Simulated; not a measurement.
SrMg3: what symmetry allows forces and stress to be

```xyz
4
Lattice="3.5204 0.0000 0.0000 -1.7602 3.0488 0.0000 0.0000 0.0000 11.7793" Properties=species:S:1:pos:R:3 pbc="T T T"
Sr    1.7602    1.0163    5.8896
Mg    1.7602    1.0163    0.0000
Mg    0.0000    0.0000    2.9161
Mg    0.0000    0.0000    8.8631
```

The calculation used DFT PBE, scalar-relativistic, plane waves, PAW.

Plane waves to 420 eV, a k mesh through Γ of 15×15×4 on the computed 4-atom cell and Gaussian smearing (0.10 eV); no spin polarisation.

This distorted cell has space group P-6m2, with 12 operations.

Question: Without a calculation: in which directions can each atom feel a force?

Answer: A force must be left unchanged by every operation that keeps its atom in place, so it lies in the space that those operations leave fixed. Atoms that the group maps onto each other feel forces of one size.
```
atom site symmetry operations at the site equivalent to atom allowed force (Cartesian)
 Sr1           -6m2                      12                   1                       none
 Mg2           -6m2                      12                   2                       none
 Mg3            3m.                       6                   3   along (0.00, 0.00, 1.00)
 Mg4            3m.                       6                   3   along (0.00, 0.00, 1.00)
```

That leaves 1 independent force component of 12. A relaxation in this cell that keeps the symmetry moves the atoms in these directions alone.

Question: And the stress tensor?

Answer: It must be invariant under the point group, which leaves 2 independent components: yz, xz, xy vanish; xx = yy.

Question: Do the computed values obey this?

Answer: Yes. Forces (eV/Å):
```
Sr1  0.000  0.000  0.000
Mg2  0.000  0.000  0.000
Mg3  0.000  0.000 -0.401
Mg4  0.000  0.000  0.401
```

Stress (GPa, compression positive, xx yy zz yz xz xy): -0.10 -0.10 -2.65 0.00 0.00 0.00. The program imposes the same operations on density, forces and stress, so this confirms the analysis and is no independent test of the calculation.

The PBE single point behind this (4 atoms in its input) took 29 s (wall time) on one thread (processor not recorded). The command was `dft run input.yaml --threads 1 --pin off --max-ram 1331MiB --backend cpu --events-out ev --progress --plain --runs-dir out`. The program was a development build.
